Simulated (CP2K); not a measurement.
CaO2:

```
Ca O
1.0
     4.08084    0.00000    0.00000
     1.44413    3.81677    0.00000
    -2.76249   -1.90839    2.31948
Ca O
1 2
Direct
  0.50000 0.50000 0.00000
  0.11205 0.11205 0.00000
  0.88795 0.88795 0.00000
```

The cell comes from a database or a generator and needn't be the stable form of this composition.

Program: CP2K 2026.2. Alike in all runs: potentials or basis POTENTIAL_UZH Ca GTH-PBE-q10, O GTH-PBE-q6; TZVP-MOLOPT-PBE-GTH basis; no spin polarisation; cell as given; k mesh 11 × 11 × 11; smearing fermi-dirac 0.05 eV.

Q: Order these runs on this cell by their band gap on the k mesh, lowest first.
A. level WC
B. level r2SCAN; points a segment of the path (NPOINTS) 10; bands added on the path 4
C. level RPBE
D. level LDA; points a segment of the path (NPOINTS) 10; bands added on the path 4

A: D (2.67 eV), A (2.82 eV), C (3.04 eV), B (3.45 eV).

Caveats: the basis of atomic orbitals isn't converged, which shifts pressures, moduli and gaps; an odd mesh through Γ misses points on the zone boundary, where band edges often lie (some runs).

Runs at the PBE level aren't shown here.

Wall-clock times with 3 atoms in the input: WC single point, 61 s; LDA band structure, 62 s; RPBE single point, 71 s; r2SCAN band structure, 1.8 min. They ran on one thread of Arm Neoverse V2. The times give a sense of scale, and aren't a controlled comparison. The hosts were shared with other jobs.
